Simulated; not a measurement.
**CuPt: band structure with HSEsol**

The system is CuPt.

```
Pt Cu
1.0
     1.36230    0.78652    4.24445
    -1.36230    0.78652    4.24445
     0.00000   -1.57305    4.24445
Pt Cu
1 1
Direct
  0.50000 0.50000 0.50000
  0.00000 0.00000 0.00000
```

The cell comes from a database or a generator and needn't be the stable form of this composition.

* Program: an electronic-structure code
* Task: band structure
* Functional: HSEsol
* Potentials or basis: built-in PAW
* Cutoff: 420 eV (not typed: the program's choice for these potentials)
* k mesh: 6 × 6 × 6
* Occupations: fermi-dirac, width 0.05 eV
* Spin: no spin polarisation
* Path: [["G", "L", "B1"], ["B", "Z", "G", "X"], ["Q", "F", "P1", "Z"], ["L", "P"]]
* Points for each segment of the path: 4

The pressure is -5.2 GPa and the band gap on the k mesh is none (metal or under the smearing width).

Stress tensor (GPa, compression positive):
```
-5.77  0.00  0.00
 0.00 -5.77  0.00
 0.00  0.00 -3.96
```

Levels at the corners of the path, in eV from the Fermi level:
| point | band 15 | band 16 | band 17 | band 18 | band 19 | band 20 | band 21 | band 22 |
| --- | --- | --- | --- | --- | --- | --- | --- | --- |
| Γ | -3.23 | -2.32 | -2.32 | -0.36 | -0.36 | 0.63 | 7.49 | 16.98 |
| L | -2.85 | -2.11 | -2.03 | 1.12 | 1.53 | 4.61 | 7.91 | 10.50 |
| B1 | -2.45 | -2.28 | -1.66 | -0.62 | 4.86 | 5.66 | 7.28 | 7.51 |
| B | -2.45 | -2.28 | -1.66 | -0.62 | 4.86 | 5.66 | 7.28 | 7.51 |
| Z | -3.23 | -3.23 | -2.60 | -2.60 | -1.05 | -1.05 | 14.23 | 17.48 |
| Γ | -3.23 | -2.32 | -2.32 | -0.36 | -0.36 | 0.63 | 7.49 | 16.98 |
| X | -2.47 | -2.20 | -1.70 | -0.74 | 4.97 | 5.43 | 7.17 | 9.00 |
| Q | -2.47 | -2.20 | -1.70 | -0.74 | 4.97 | 5.43 | 7.17 | 9.00 |
| F | -1.57 | -0.65 | -0.17 | -0.02 | 1.16 | 2.82 | 6.74 | 10.28 |
| P1 | -2.14 | -1.14 | -0.93 | 1.06 | 1.35 | 2.32 | 6.62 | 11.62 |
| Z | -3.23 | -3.23 | -2.60 | -2.60 | -1.05 | -1.05 | 14.23 | 17.48 |
| L | -2.85 | -2.11 | -2.03 | 1.12 | 1.53 | 4.61 | 7.91 | 10.50 |
| P | -2.14 | -1.14 | -0.93 | 1.06 | 1.35 | 2.32 | 6.62 | 11.62 |

It took 58 s on 1 × NVIDIA H100 80GB HBM3 with 2 threads of AMD EPYC 7R13 Processor (Zen 3), on a shared host, peak memory 2.4 GiB.

Caveat: the k mesh is coarse (spacing up to 0.45 Å⁻¹), so the values aren't converged, least of all with exact exchange; spin-orbit coupling is left out, which moves the levels of the heavy elements; the PAW data sets come from PBE, with cores solved anew for the run's functional, which leaves a small shift of forces and pressure; the thresholds are loose for stress.
